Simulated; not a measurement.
Crystal: GaGeTe.

```
Te Ge Ga
1.0
     2.03608    1.17553   12.00491
    -2.03608    1.17553   12.00491
     0.00000   -2.35107   12.00491
Te Ge Ga
2 2 2
Direct
  0.88637 0.88637 0.88637
  0.11363 0.11363 0.11363
  0.67776 0.67776 0.67776
  0.32224 0.32224 0.32224
  0.74541 0.74541 0.74541
  0.25459 0.25459 0.25459
```

The cell is a database's computed one.

- Program: an electronic-structure code
- Task: relaxation of cell and atoms
- Functional: PBE
- Potentials or basis: built-in PAW
- Cutoff: 420 eV (not typed: the program's choice for these potentials)
- k mesh: 8 × 8 × 8
- Occupations: fermi-dirac, width 0.05 eV
- Spin: no spin polarisation

At the start: volume 28.73 Å³/atom.

Task: Where does the relaxation end?

Result: It ends after 8 steps and the volume is 30.53 Å³/atom (+6.2 %); space group R-3m (No. 166, to 0.05 Å).

Step by step:
```csv
step,energy change (eV),largest force (eV/Å),volume (Å³)
1,0.0000,0.2152,172.40
2,-0.0236,0.2913,179.43
3,-0.0325,0.0673,181.20
4,-0.0357,0.0175,180.30
5,-0.0362,0.0170,180.96
6,-0.0365,0.0047,181.92
7,-0.0365,0.0016,183.17
8,-0.0384,0.0014,183.17
```

Final structure:
```
Te Ge Ga
1.0
     2.06016    1.18944   12.45806
    -2.06016    1.18944   12.45806
     0.00000   -2.37887   12.45806
Te Ge Ga
2 2 2
Direct
  0.88911 0.88911 0.88911
  0.11089 0.11089 0.11089
  0.67746 0.67746 0.67746
  0.32254 0.32254 0.32254
  0.74355 0.74355 0.74355
  0.25645 0.25645 0.25645
```

Caveat: the plane-wave basis is chosen anew once the cell has moved, so the energies of steps on either side of that aren't comparable.

The PBE cell relaxation behind this (6 atoms in its input) took 60 s on 2 threads of Intel Xeon 6975P-C (Granite Rapids), with a peak memory of 0.83 GiB. Launch command: `dft run input.yaml --threads 2 --pin off --max-ram 5632MiB --backend cpu --events-out ev --progress --plain --runs-dir out`. The host was shared, so the time is rough. The program was a development build.
